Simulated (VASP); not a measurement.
LuNi5 under changes of volume

One of the cells (13.654 Å³/atom); the others are scaled copies at fixed shape and fractional positions:

```
Lu Ni
1.0
     4.86601    0.00000    0.00000
    -2.43301    4.21409    0.00000
     0.00000    0.00000    3.99529
Lu Ni
1 5
Cartesian
  0.0000 0.0000 0.0000
  2.4330 1.4047 0.0000
  0.0000 2.8094 0.0000
  -1.2165 2.1070 1.9976
  1.2165 2.1070 1.9976
  2.4330 0.0000 1.9976
```

| Item | Value |
| --- | --- |
| Program | VASP 6.6.1 |
| Functional | PBE |
| Potentials or basis | VASP PAW PBE potentials, release 64 (Lu, Ni) |
| Cutoff | 520 eV |
| k mesh | 7 × 7 × 7 |
| Occupations | fermi-dirac, width 0.05 eV |
| Spin | collinear spin, ferromagnetic start |
| Starting moments | [0.0, 1.0, 1.0, 1.0, 1.0, 1.0] μB |

| volume (Å³/atom) | energy over the lowest point (meV/atom) | pressure (GPa) | moment (μB per cell) |
| --- | --- | --- | --- |
| 12.584 | 22.77 | 10.7 | 1.33 |
| 12.851 | 8.17 | 6.7 | 1.38 |
| 13.119 | 0.00 | 3.1 | 1.42 |
| 13.654 | 0.28 | -3.1 | 1.49 |
| 13.922 | 7.56 | -5.6 | 1.52 |
| 14.190 | ? | ? | ? |

Task: What does the run at 14.190 Å³/atom give?

Result: Energy over the lowest point 18.94 meV/atom; pressure -7.9 GPa; moment 1.55 μB per cell.

Worked out: A Birch-Murnaghan fit of order 3 (a polynomial in V^(-2/3)) to the other rows has its minimum at 13.37 Å³/atom with B0 = V·E''(V) = 154 GPa and B' = 4.8 at fixed shape and positions, which overstates the stiffness. It gives 18.91 meV/atom at 14.190 Å³/atom, against the run's 18.94, and -dE/dV = -7.9 GPa, against -7.9. A straight line through the other rows of the moment, of slope 0.14 μB per Å³/atom, extrapolates to 1.56 μB, against the run's 1.55.

Energies are extrapolated to zero smearing.

Time and hardware: 6 timed runs behind this (PBE equation of state; inputs of 6 atoms) took 3 to 4.1 min of wall time each (median 3.1 min), on one MPI rank of Intel Xeon 6975P-C (Granite Rapids). Launch command: `mpirun -np 1 vasp_std > vasp.out`. The hosts were shared with other jobs, which can slow a run.
